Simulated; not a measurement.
Lu₂Si₂O₇: reading a single point

```xyz
11
Lattice="3.3632 4.3942 0.0000 3.3632 -4.3942 0.0000 0.9736 0.0000 -4.5842" Properties=species:S:1:pos:R:3 pbc="T T T"
Lu    3.3632   -1.6946    0.0000
Lu    3.3632    1.6946    0.0000
Si    2.0495    0.0000   -2.6951
Si    5.6505    0.0000   -1.8892
O     0.4868    0.0000   -2.2921
O     2.8544    0.0000   -1.3038
O     4.8455    0.0000   -3.2805
O     2.3515    1.3271   -3.5757
O     5.3484    1.3271   -1.0085
O     5.3484   -1.3271   -1.0085
O     2.3515   -1.3271   -3.5757
```

Level: r2SCAN, no spin polarisation; 500 eV; 5×5×6 Γ-centred mesh; methfessel-paxton occupations (width 0.2534 eV); the program, fixed geometry.

(1) What is the character of the valence top and the conduction bottom?

(2) Is the cell too large or too small?

(3) What is the formation energy?

(4) Where is the largest force?

(5) Is there a gap, and of what kind?

Origin: a database entry at a rescaled volume. Caveats: wide smearing.

Results:

(1) Within 0.7 eV of the edges, the states project mainly on O p (79 %) and Lu f (17 %) below the gap and on Lu s (44 %), Lu d (25 %) and O s (14 %) above it.

(2) The pressure is 3.8 GPa (compression positive), so with the atoms held at these fractions the cell would first expand.

(3) -3.49 eV an atom against the elements' usual phases (free molecules for gases, crystals otherwise, with no correction for O₂ or N₂), so it is bound against them; other compounds may still compete. Relaxing would lower it.

(4) The largest is on O6 (and as large on other atoms): 0.40 eV/Å, components (0.23, 0.00, 0.33). It makes 175° with the line to a nearest neighbour, Si3 at 1.61 Å, pointing away from it.

(5) The gap is 5.35 eV, direct at the points sampled. A semilocal functional usually gives too small a gap.

Cost: the run behind this (11 atoms in its input) needed 1.7 min on one thread (processor not recorded). The program was a development build.
